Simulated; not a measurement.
A relaxation computed with an electronic-structure code, from input to last step.

```yaml
crystal:
  lattice:
    - [5.2505164227, 0.0, 0.0]
    - [-2.6252582114, 4.5470806051, 0.0]
    - [0.0, 0.0, 6.530195842]
  atoms:
    - { symbol: "Y", position: [0.3333333333, 0.6666666667, 0.75] }
    - { symbol: "Y", position: [0.6666666667, 0.3333333333, 0.25] }
    - { symbol: "Y", position: [0.0, 0.0, 0.0] }
    - { symbol: "Y", position: [0.0, 0.0, 0.5] }
    - { symbol: In, position: [0.3333333333, 0.6666666667, 0.25] }
    - { symbol: In, position: [0.6666666667, 0.3333333333, 0.75] }
basis:
  ecutwfc: 420
kpoints:
  mp_grid: { grid: [12, 12, 6] }
hamiltonian:
  xc: pbe
scf:
  occupations: { method: gaussian, width: 0.1 }
output:
  forces: true
  stress: true
  eigenvalues: true
  write_density: true
  write_potential: true
  elf: true
  volumetric_format: npy
relax:
  adjacent_minimum: "off"
  f_tol: 0.01
  max_steps: 30
  cell: { stress_tol: 0.1, fix: [volume] }
```

```bash
dft run input.yaml --threads 1 --pin off --max-ram 2560MiB --backend cpu --events-out ev --progress --plain --runs-dir out
```

Computed with DFT PBE, scalar-relativistic, plane waves, PAW.

The volume is held at 0.91 times that of the relaxed cell.

Of 3 frames 3 are shown, positions in Å and forces in eV/Å; the SCF threshold varies from step to step. Steps run on the plane waves of an earlier cell, with a Pulay correction in the pressure. The basis is chosen afresh for the last frame, the zero of the energies, and at times for earlier ones too; energy and pressure step there, also at an unchanged geometry.

```xyz
6
Lattice="5.2505 0.0000 0.0000 -2.6253 4.5471 0.0000 0.0000 0.0000 6.5302" Properties=species:S:1:pos:R:3:forces:R:3 pbc="T T T" step=1 free_energy_over_end_meV_per_atom=0.02 pressure_GPa=6.05
Y     0.0000    3.0314    4.8976    0.0000    0.0000    0.0000
Y     2.6253    1.5157    1.6325    0.0000    0.0000    0.0000
Y     0.0000    0.0000    0.0000    0.0000    0.0000    0.0000
Y     0.0000    0.0000    3.2651    0.0000    0.0000    0.0000
In    0.0000    3.0314    1.6325    0.0000    0.0000    0.0000
In    2.6253    1.5157    4.8976    0.0000    0.0000    0.0000
6
Lattice="5.2558 0.0000 0.0000 -2.6279 4.5516 0.0000 0.0000 0.0000 6.5171" Properties=species:S:1:pos:R:3:forces:R:3 pbc="T T T" step=2 free_energy_over_end_meV_per_atom=0.00 pressure_GPa=6.03
Y     0.0000    3.0344    4.8878    0.0000    0.0000    0.0000
Y     2.6279    1.5172    1.6293    0.0000    0.0000    0.0000
Y     0.0000    0.0000    0.0000    0.0000    0.0000    0.0000
Y     0.0000    0.0000    3.2586    0.0000    0.0000    0.0000
In    0.0000    3.0344    1.6293    0.0000    0.0000    0.0000
In    2.6279    1.5172    4.8878    0.0000    0.0000    0.0000
6
Lattice="5.2558 0.0000 0.0000 -2.6279 4.5516 0.0000 0.0000 0.0000 6.5171" Properties=species:S:1:pos:R:3:forces:R:3 pbc="T T T" step=3 free_energy_over_end_meV_per_atom=0.00 pressure_GPa=6.03
Y     0.0000    3.0344    4.8878    0.0000    0.0000    0.0000
Y     2.6279    1.5172    1.6293    0.0000    0.0000    0.0000
Y     0.0000    0.0000    0.0000    0.0000    0.0000    0.0000
Y     0.0000    0.0000    3.2586    0.0000    0.0000    0.0000
In    0.0000    3.0344    1.6293    0.0000    0.0000    0.0000
In    2.6279    1.5172    4.8878    0.0000    0.0000    0.0000
```

Time: 64 s on 1 thread of Intel(R) Xeon(R) Platinum 8375C CPU @ 2.90GHz (Ice Lake), with other jobs on the host, peak memory 0.7 GiB.